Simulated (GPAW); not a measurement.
Wanted: an ASE script for a GPAW 26.7.0 run.

```yaml
Task: relaxation of cell and atoms
Functional: PBE
Dispersion: D4
Potentials_or_basis: GPAW PAW data sets (gpaw-data 1.2.1)
Cutoff: 800 eV
Basis: pw
k_mesh: 9 × 9 × 9
Occupations: fermi-dirac, width 0.05 eV
Spin: no spin polarisation
Maxiter: 150
Optimizer: LBFGS
Fmax: 0.05 eV/Å
Max_steps: 60
Convergence: density=1e-05 forces=0.0001
```

The structure of SrO lies in POSCAR:

```
SrO
1.0
    0.0000000000      2.5663000000      2.5663000000
    2.5663000000      0.0000000000      2.5663000000
    2.5663000000      2.5663000000      0.0000000000
Sr O
1 1
Direct
    0.5000000000      0.5000000000      0.5000000000
    0.0000000000      0.0000000000      0.0000000000
```

One way to write it, as run:

run.py

```python
from ase.calculators.mixing import SumCalculator
from ase.filters import FrechetCellFilter
from ase.io import read, write
from ase.optimize import LBFGS
from dftd4.ase import DFTD4
from gpaw import GPAW, PW

atoms = read('POSCAR')

calc = GPAW(mode=PW(800),
            xc='PBE',
            kpts={'size': (9, 9, 9), 'gamma': True},
            occupations={'name': 'fermi-dirac', 'width': 0.05},
            nbands=16,
            convergence={'density': 1e-05, 'forces': 0.0001},
            maxiter=150,
            txt='gpaw.txt')
atoms.calc = SumCalculator([calc, DFTD4(method='pbe')])
opt = LBFGS(FrechetCellFilter(atoms), trajectory='relax.traj', logfile='-')
done = opt.run(fmax=0.05, steps=60)
calc.write('gs.gpw')
write('result.traj', atoms)
print('Converged:', done)
print('Cell:', atoms.cell.cellpar().round(4))
print('Volume:', round(atoms.get_volume(), 4))
print(atoms.get_scaled_positions().round(5))
```

Potentials or basis: GPAW PAW data sets (gpaw-data 1.2.1), pw.

Run with:

```bash
$ OMP_NUM_THREADS=1 python run.py
```

It gave:

The relaxed volume is 17.27 Å³/atom, the relaxed cell is a = 3.656 Å, b = 3.656 Å, c = 3.656 Å, α = 60.00°, β = 60.00°, γ = 60.00° and the space group after relaxing (to 0.05 Å) is Fm-3m (No. 225). The energy gained by relaxing is 2.5 meV/atom and the ionic steps are 3. The pressure after relaxing is 0.0 GPa. The band gap on the k mesh is 3.42 eV, indirect (least direct gap 3.52 eV) and the dispersion energy per atom is -0.168 eV.

Caveat: the real-space grid changes only in steps as the cell moves; an odd mesh through Γ misses points on the zone boundary, where band edges often lie.

Run time: 100 s on 1 thread of Arm Neoverse V1 (shared host), peak memory 0.29 GiB.
